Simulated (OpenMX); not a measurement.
# SnSe2 (P-3m1) in OpenMX: notebook

The runs below take SnSe2 through single point, with PBE.

Everything below comes from runs of OpenMX 3.8.5. Logs are shortened: lines on timing, memory, paths and dates and some standing lists are left out, and cuts for length are marked.

**1. The crystal as given**

The structure is trigonal, space group P-3m1 (No. 164). The conventional cell has a = 3.652 Å, b = 3.652 Å, c = 5.880 Å, α = 90.00°, β = 90.00°, γ = 120.00°. Sn (site symmetry -3m) has 6 Se at 2.57 Å as nearest neighbours. Se (site symmetry 3m) is surrounded by 3 Sn at 2.57 Å.

**2. Single point, PBE**

Input file SnSe2.dat:

```
System.CurrrentDirectory             ./
System.Name                          SnSe2
DATA.PATH                            ./DFT_DATA13
level.of.stdout                      1
level.of.fileout                     0
Species.Number                       2
<Definition.of.Atomic.Species
  Sn  Sn7.0-s3p2d2           Sn_PBE13
  Se  Se7.0-s3p2d2           Se_PBE13
Definition.of.Atomic.Species>

Atoms.Number                         3
Atoms.SpeciesAndCoordinates.Unit     FRAC
<Atoms.SpeciesAndCoordinates
    1  Sn    0.0000000000    0.0000000000    0.0000000000   7.000  7.000
    2  Se    0.6666666667    0.3333333333    0.7510000000   3.000  3.000
    3  Se    0.3333333333    0.6666666667    0.2490000000   3.000  3.000
Atoms.SpeciesAndCoordinates>

Atoms.UnitVectors.Unit               Ang
<Atoms.UnitVectors
     3.6520202151    0.0000000000    0.0000000000
    -1.8260101075    3.1627422813    0.0000000000
     0.0000000000    0.0000000000    5.8800304486
Atoms.UnitVectors>

scf.XcType                           GGA-PBE
scf.SpinPolarization                 off
scf.ElectronicTemperature            580.226
scf.energycutoff                     500.0
scf.maxIter                          100
scf.EigenvalueSolver                 band
scf.Kgrid                            7 7 5
scf.Mixing.Type                      rmm-diisk
scf.Init.Mixing.Weight               0.05
scf.Min.Mixing.Weight                0.001
scf.Max.Mixing.Weight                0.3
scf.Mixing.History                   25
scf.Mixing.StartPulay                8
scf.criterion                        1.0e-8
scf.stress.tensor                    on
MD.Type                              nomd
```

Potentials or basis: OpenMX 2013 PBE set, Sn7.0-s3p2d2, Se7.0-s3p2d2, grid cutoff 500 Ry.

Run with:

```bash
> openmx SnSe2.dat -nt 1 > SnSe2.std
```

SnSe2.out:

```text
Required cutoff energy (Ryd) for 3D-grids = 500.0000
      Used cutoff energy (Ryd) for 3D-grids = 487.3860, 487.3860, 511.5910
  Num. of grids of a-, b-, and c-axes = 42, 42, 80

  Num.Grid1.    42
  Num.Grid2.    42
  Num.Grid3.    80

  Cell_Volume =    458.324485565114 (Bohr^3)
  GridVol     =      0.003247764212 (Bohr^3)
  Cell vectors (bohr) of the grid cell (gtv)
    gtv_a =  0.164317083602,  0.000000000000,  0.000000000000
    gtv_b = -0.082158541799,  0.142302768670,  0.000000000000
    gtv_c =  0.000000000000,  0.000000000000,  0.138895579404
    |gtv_a| =  0.164317083602
    |gtv_b| =  0.164317083597
    |gtv_c| =  0.138895579404

***********************************************************

***********************************************************
                  SCF history at MD= 1
***********************************************************

   SCF=   1  NormRD=  1.000000000000  Uele= -15.796661636704
   SCF=   2  NormRD=  1.054608884842  Uele= -15.862459777752
   SCF=   3  NormRD=  1.016601397558  Uele= -15.878827420336
   SCF=   4  NormRD=  0.568489211064  Uele= -16.078690900271
   SCF=   5  NormRD=  0.349111195158  Uele= -16.165409834818
   SCF=   6  NormRD=  0.229474111943  Uele= -16.202532440472
   SCF=   7  NormRD=  0.157049004006  Uele= -16.218195297704
   SCF=   8  NormRD=  0.109879233604  Uele= -16.224626459281
   SCF=   9  NormRD=  0.012184919803  Uele= -16.223410417620
   SCF=  10  NormRD=  0.007330750196  Uele= -16.230423953426
   SCF=  11  NormRD=  0.000720410085  Uele= -16.226554324675
   SCF=  12  NormRD=  0.000035278233  Uele= -16.226595770039
   SCF=  13  NormRD=  0.000004158761  Uele= -16.226596008977
   SCF=  14  NormRD=  0.000001042146  Uele= -16.226590856449
   SCF=  15  NormRD=  0.000000085828  Uele= -16.226591637913
   SCF=  16  NormRD=  0.000000023866  Uele= -16.226591643263

***********************************************************
        Total energy (Hartree) at MD = 1
***********************************************************

  Uele.        -16.226591643263

  Ukin.         57.804966891557
  UH0.        -983.068379857908
  UH1.           0.014147647558
  Una.         -48.089646037273
  Unl.          -7.732761127996
  Uxc0.         -9.188478267622
  Uxc1.         -9.188478267622
  Ucore.       908.426341282025
  Uhub.          0.000000000000
  Ucs.           0.000000000000
  Uzs.           0.000000000000
  Uzo.           0.000000000000
  Uef.           0.000000000000
  UvdW           0.000000000000
  Utot.        -91.022287737279

  Note:
[... 19 lines left out ...]
  (see also PRB 72, 045121(2005) for the energy contributions)

  Chemical potential (Hartree)      -0.174356189546

***********************************************************
           Eigenvalues (Hartree) of SCF KS-eq.
***********************************************************

   Chemical Potential (Hatree) =  -0.17435618954551
   Number of States            =  25.99999999999998
   Eigenvalues
              Up-spin           Down-spin

   kloop=0
   k1=  -0.42857 k2=  -0.42857 k3=  -0.40000

    1   -0.98797452772708  -0.98797452772708
    2   -0.98381416000328  -0.98381416000328
    3   -0.98137144154920  -0.98137144154920
    4   -0.97953148801806  -0.97953148801806
    5   -0.97907965076735  -0.97907965076735
    6   -0.65908817749124  -0.65908817749124
[... 11 lines left out ...]
   18    0.03555408211783   0.03555408211783
   19    0.04425566042627   0.04425566042627
   [... 38 higher levels ...]

   kloop=1
   k1=  -0.42857 k2=  -0.42857 k3=  -0.20000

    1   -0.98796800231076  -0.98796800231076
    2   -0.98381877125709  -0.98381877125709
    3   -0.98137326951674  -0.98137326951674
    4   -0.97952999830096  -0.97952999830096
    5   -0.97908657830091  -0.97908657830091
    6   -0.66139734889262  -0.66139734889262
[... 11 lines left out ...]
   18    0.05419427643884   0.05419427643884
   19    0.06622495641382   0.06622495641382
   [... 38 higher levels ...]

   [... 120 further k-points ...]

   kloop=122
   k1=   0.00000 k2=  -0.00000 k3=   0.00000

    1   -0.98438619484603  -0.98438619484603
    2   -0.98434213594462  -0.98434213594462
    3   -0.98110784122525  -0.98110784122525
    4   -0.98025977765013  -0.98025977765013
    5   -0.98022597994366  -0.98022597994366
    6   -0.74734828015870  -0.74734828015870
[... 11 lines left out ...]
   18    0.12304787148684   0.12304787148684
   19    0.15167945535487   0.15167945535487
   [... 38 higher levels ...]

***********************************************************
                   Mulliken populations
***********************************************************

  Total spin moment (muB)   0.000000000

                    Up spin      Down spin     Sum           Diff
      1   Sn      6.578175995  6.578175995  13.156351989   0.000000000
      2   Se      3.210912003  3.210912003   6.421824005   0.000000000
      3   Se      3.210912003  3.210912003   6.421824005   0.000000000

 Sum of MulP: up   =    13.00000 down          =    13.00000
              total=    26.00000 ideal(neutral)=    26.00000

  Decomposed Mulliken populations

    1   Sn          Up spin      Down spin     Sum           Diff
            multiple
  s           0    0.557838398  0.557838398   1.115676797   0.000000000
   sum over m      0.557838398  0.557838398   1.115676797   0.000000000
  s           1    0.018027835  0.018027835   0.036055669   0.000000000
   sum over m      0.018027835  0.018027835   0.036055669   0.000000000
  s           2   -0.010371625 -0.010371625  -0.020743250   0.000000000
   sum over m     -0.010371625 -0.010371625  -0.020743250   0.000000000
   sum over m+mul  0.565494608  0.565494608   1.130989216   0.000000000
  px          0    0.234910978  0.234910978   0.469821956   0.000000000
  py          0    0.235032086  0.235032086   0.470064173   0.000000000
  pz          0    0.235496390  0.235496390   0.470992779   0.000000000
   sum over m      0.705439454  0.705439454   1.410878909   0.000000000
  px          1   -0.000059186 -0.000059186  -0.000118372   0.000000000
  py          1   -0.000044098 -0.000044098  -0.000088195   0.000000000
  pz          1    0.009325749  0.009325749   0.018651498   0.000000000
   sum over m      0.009222465  0.009222465   0.018444930   0.000000000
   sum over m+mul  0.714661919  0.714661919   1.429323839   0.000000000
  d3z^2-r^2   0    0.999341201  0.999341201   1.998682401   0.000000000
  dx^2-y^2    0    0.998819172  0.998819172   1.997638344   0.000000000
  dxy         0    0.998851397  0.998851397   1.997702793   0.000000000
  dxz         0    0.997238109  0.997238109   1.994476217   0.000000000
  dyz         0    0.997236264  0.997236264   1.994472528   0.000000000
   sum over m      4.991486142  4.991486142   9.982972283   0.000000000
  d3z^2-r^2   1    0.058591435  0.058591435   0.117182871   0.000000000
  dx^2-y^2    1    0.061033415  0.061033415   0.122066830   0.000000000
  dxy         1    0.061082302  0.061082302   0.122164603   0.000000000
  dxz         1    0.062912642  0.062912642   0.125825285   0.000000000
  dyz         1    0.062913531  0.062913531   0.125827063   0.000000000
   sum over m      0.306533326  0.306533326   0.613066651   0.000000000
   sum over m+mul  5.298019467  5.298019467  10.596038935   0.000000000

    2   Se          Up spin      Down spin     Sum           Diff
            multiple
  s           0    0.971504117  0.971504117   1.943008234   0.000000000
   sum over m      0.971504117  0.971504117   1.943008234   0.000000000
  s           1    0.009263554  0.009263554   0.018527108   0.000000000
   sum over m      0.009263554  0.009263554   0.018527108   0.000000000
  s           2    0.002676174  0.002676174   0.005352348   0.000000000
   sum over m      0.002676174  0.002676174   0.005352348   0.000000000
   sum over m+mul  0.983443845  0.983443845   1.966887690   0.000000000
  px          0    0.686892769  0.686892769   1.373785538   0.000000000
  py          0    0.686854040  0.686854040   1.373708080   0.000000000
  pz          0    0.747389002  0.747389002   1.494778005   0.000000000
   sum over m      2.121135811  2.121135811   4.242271623   0.000000000
  px          1    0.008469197  0.008469197   0.016938394   0.000000000
  py          1    0.008447330  0.008447330   0.016894660   0.000000000
  pz          1    0.008621945  0.008621945   0.017243889   0.000000000
   sum over m      0.025538471  0.025538471   0.051076943   0.000000000
   sum over m+mul  2.146674283  2.146674283   4.293348565   0.000000000
  d3z^2-r^2   0    0.012338974  0.012338974   0.024677948   0.000000000
  dx^2-y^2    0    0.014428355  0.014428355   0.028856710   0.000000000
  dxy         0    0.014430478  0.014430478   0.028860956   0.000000000
  dxz         0    0.022136796  0.022136796   0.044273592   0.000000000
  dyz         0    0.022138292  0.022138292   0.044276584   0.000000000
   sum over m      0.085472895  0.085472895   0.170945789   0.000000000
  d3z^2-r^2   1   -0.000980321 -0.000980321  -0.001960643   0.000000000
  dx^2-y^2    1   -0.002442307 -0.002442307  -0.004884614   0.000000000
  dxy         1   -0.002447193 -0.002447193  -0.004894387   0.000000000
  dxz         1    0.000591411  0.000591411   0.001182822   0.000000000
  dyz         1    0.000599391  0.000599391   0.001198782   0.000000000
   sum over m     -0.004679020 -0.004679020  -0.009358039   0.000000000
   sum over m+mul  0.080793875  0.080793875   0.161587750   0.000000000

    3   Se          Up spin      Down spin     Sum           Diff
            multiple
  s           0    0.971504117  0.971504117   1.943008234   0.000000000
   sum over m      0.971504117  0.971504117   1.943008234   0.000000000
  s           1    0.009263554  0.009263554   0.018527108   0.000000000
   sum over m      0.009263554  0.009263554   0.018527108   0.000000000
  s           2    0.002676174  0.002676174   0.005352348   0.000000000
   sum over m      0.002676174  0.002676174   0.005352348   0.000000000
   sum over m+mul  0.983443845  0.983443845   1.966887690   0.000000000
  px          0    0.686892769  0.686892769   1.373785538   0.000000000
  py          0    0.686854040  0.686854040   1.373708080   0.000000000
  pz          0    0.747389002  0.747389002   1.494778005   0.000000000
   sum over m      2.121135811  2.121135811   4.242271623   0.000000000
  px          1    0.008469197  0.008469197   0.016938394   0.000000000
  py          1    0.008447330  0.008447330   0.016894660   0.000000000
  pz          1    0.008621945  0.008621945   0.017243889   0.000000000
   sum over m      0.025538471  0.025538471   0.051076943   0.000000000
   sum over m+mul  2.146674283  2.146674283   4.293348565   0.000000000
  d3z^2-r^2   0    0.012338974  0.012338974   0.024677948   0.000000000
  dx^2-y^2    0    0.014428355  0.014428355   0.028856710   0.000000000
  dxy         0    0.014430478  0.014430478   0.028860956   0.000000000
  dxz         0    0.022136796  0.022136796   0.044273592   0.000000000
  dyz         0    0.022138292  0.022138292   0.044276584   0.000000000
   sum over m      0.085472895  0.085472895   0.170945789   0.000000000
  d3z^2-r^2   1   -0.000980321 -0.000980321  -0.001960643   0.000000000
  dx^2-y^2    1   -0.002442307 -0.002442307  -0.004884614   0.000000000
  dxy         1   -0.002447193 -0.002447193  -0.004894387   0.000000000
  dxz         1    0.000591411  0.000591411   0.001182822   0.000000000
  dyz         1    0.000599391  0.000599391   0.001198782   0.000000000
   sum over m     -0.004679020 -0.004679020  -0.009358039   0.000000000
   sum over m+mul  0.080793875  0.080793875   0.161587750   0.000000000

***********************************************************
       xyz-coordinates (Ang) and forces (Hartree/Bohr)
***********************************************************

<coordinates.forces
  3
    1    Sn     0.00000   0.00000   0.00000   0.000000000007 -0.000000000000  0.000000000000
    2    Se     1.82601   1.05425   4.41590  -0.000061815477  0.000099938555 -0.054100982879
    3    Se    -0.00000   2.10849   1.46413   0.000061815471 -0.000099938555  0.054100982879
coordinates.forces>

***********************************************************
       Fractional coordinates of the final structure
***********************************************************

     1     Sn     0.00000000000000   0.00000000000000   0.00000000000000
     2     Se     0.66666666670000   0.33333333330000   0.75100000000000
     3     Se     0.33333333330000   0.66666666670000   0.24900000000000
```

Wall time 95 s (1 thread of Arm Neoverse V2, shared host); peak memory 1.1 GiB.

Results:

```yaml
Free_energy: -2476.8426 eV
Pressure: 21.7 GPa
Largest_force: 2.782 eV/Å
Band_gap_on_the_k_mesh: 0.82 eV, indirect (least direct gap 1.52 eV)
Mulliken_charges: Sn +0.84; Se -0.42 e
```

Forces in eV/Å, atoms in the order of the input:
```
Sn   0.000  0.000  0.000
Se  -0.003  0.005 -2.782
Se   0.003 -0.005  2.782
```

Caveat: the basis has few d functions beyond the semicore shells, which can make volumes several per cent too large; Mulliken charges move with the basis; spin-orbit coupling is left out, which moves the levels of the heavy elements; an odd mesh through Γ misses points on the zone boundary, where band edges often lie; this functional lacks dispersion, which binds the layers, so the pressure and a relaxed spacing across them are unreliable; the basis of atomic orbitals isn't converged, which shifts pressures, moduli and gaps; forces of over 1 eV/Å show positions far from the minimum, so gaps and moduli don't describe the material at rest.

**3. Single point, PBE**

This run uses another cell than the first one, of 23.67 Å³/atom, 1.045 times its volume.

SnSe2.dat, as its differences from that of step 2:

```diff
@@ -21,5 +21,5 @@
 <Atoms.UnitVectors
-     3.6520202151    0.0000000000    0.0000000000
-    -1.8260101075    3.1627422813    0.0000000000
-     0.0000000000    0.0000000000    5.8800304486
+     3.7065360167    0.0000000000    0.0000000000
+    -1.8532680084    3.2099543505    0.0000000000
+     0.0000000000    0.0000000000    5.9678050377
 Atoms.UnitVectors>
```

Potentials or basis: OpenMX 2013 PBE set, Sn7.0-s3p2d2, Se7.0-s3p2d2, grid cutoff 500 Ry.

Run with:

```bash
> openmx SnSe2.dat -nt 1 > SnSe2.std
```

It took 90 s on 1 thread of Arm Neoverse V2, shared host; peak memory 1 GiB.

Results (log left out):

- Free energy: -2477.1996 eV
- Pressure: 15.7 GPa
- Largest force: 2.137 eV/Å
- Band gap on the k mesh: 0.80 eV, indirect (least direct gap 1.45 eV)
- Mulliken charges: Sn +0.83; Se -0.41 e

Forces in eV/Å, atoms in the order of the input:
```
Sn   0.000  0.000  0.000
Se  -0.003  0.005 -2.137
Se   0.003 -0.005  2.137
```

Levels at points of the mesh, in eV from the valence-band top:
| k point | band 11 | band 12 | band 13 | band 14 | band 15 | band 16 |
| --- | --- | --- | --- | --- | --- | --- |
| (0.00, 0.00, 0.00) | -0.52 | -0.52 | 0.00 | 1.55 | 3.11 | 4.71 |

Caveat: the basis has few d functions beyond the semicore shells, which can make volumes several per cent too large; Mulliken charges move with the basis; spin-orbit coupling is left out, which moves the levels of the heavy elements; an odd mesh through Γ misses points on the zone boundary, where band edges often lie; this functional lacks dispersion, which binds the layers, so the pressure and a relaxed spacing across them are unreliable; the basis of atomic orbitals isn't converged, which shifts pressures, moduli and gaps; forces of over 1 eV/Å show positions far from the minimum, so gaps and moduli don't describe the material at rest.
